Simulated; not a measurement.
Energy landscape near a BP structure

Theory: DFT PBE, scalar-relativistic, plane waves, PAW.

Cutoff 420 eV; k points 10×10×10 on the computed 2-atom cell (Γ-centred); Gaussian smearing, width 0.02 eV; no spin polarisation.

Reference cell:

```
CELL_PARAMETERS angstrom
0.00000 2.26900 2.26900
2.26900 0.00000 2.26900
2.26900 2.26900 0.00000
ATOMIC_POSITIONS crystal
B 0.00000 0.00000 0.00000
P 0.75000 0.75000 0.75000
```

Each variant moves atoms of this cell by the vectors given, if any (Å), and then applies a symmetric strain (tensor components, Cartesian axes). The reference cell isn't relaxed at this level. Energies are per atom at zero smearing, counted from the lowest variant. Pressure is positive in compression.

1. strain (xx yy zz yz xz xy, %) -3.83 -3.83 -3.83 0.00 0.00 0.00
2. strain (xx yy zz yz xz xy, %) -2.50 -2.50 -2.50 0.00 0.00 0.00
3. strain (xx yy zz yz xz xy, %) -0.79 -0.79 -0.79 0.00 0.00 0.00
4. strain (xx yy zz yz xz xy, %) 2.73 2.73 2.73 0.00 0.00 0.00
5. strain (xx yy zz yz xz xy, %) 0.28 0.28 0.28 0.00 0.00 0.00
6. strain (xx yy zz yz xz xy, %) -2.19 -2.19 3.81 0.00 0.00 0.00
7. strain (xx yy zz yz xz xy, %) -1.22 -1.22 -1.22 0.00 0.00 0.00
8. strain (xx yy zz yz xz xy, %) -2.40 -4.67 -2.19 2.00 1.07 -0.80; moves: B1 (-0.059, 0.075, -0.030); P2 (0.059, -0.075, 0.030)
9. strain (xx yy zz yz xz xy, %) 3.83 2.31 3.79 0.21 0.81 0.10; moves: B1 (0.002, 0.038, -0.046); P2 (-0.002, -0.038, 0.046)

(1) Order the variants by energy, lowest first.

(2) Order them by pressure, highest first.

The smearing is narrow for a metal on this mesh.

## Answers

(1) 5 (0.0 meV/atom), 3 (5.7 meV/atom), 7 (11.7 meV/atom), 6 (25.4 meV/atom), 4 (31.1 meV/atom), 2 (42.9 meV/atom), 1 (98.3 meV/atom), 9 (112.6 meV/atom), 8 (264.4 meV/atom).

(2) 1 (25.35 GPa), 8 (23.37 GPa), 2 (15.69 GPa), 7 (7.69 GPa), 3 (5.29 GPa), 6 (2.26 GPa), 5 (-0.26 GPa), 4 (-10.39 GPa), 9 (-11.00 GPa).

Cost: 9 timed runs behind this (PBE single point; inputs of 2 atoms) took 2.6 to 30 s of wall time each (median 3.5 s), on one thread (processor not recorded). Launch command: `dft run input.yaml --threads 1 --pin off --max-ram 1331MiB --backend cpu --events-out ev --progress --plain --runs-dir out`. The program was a development build.
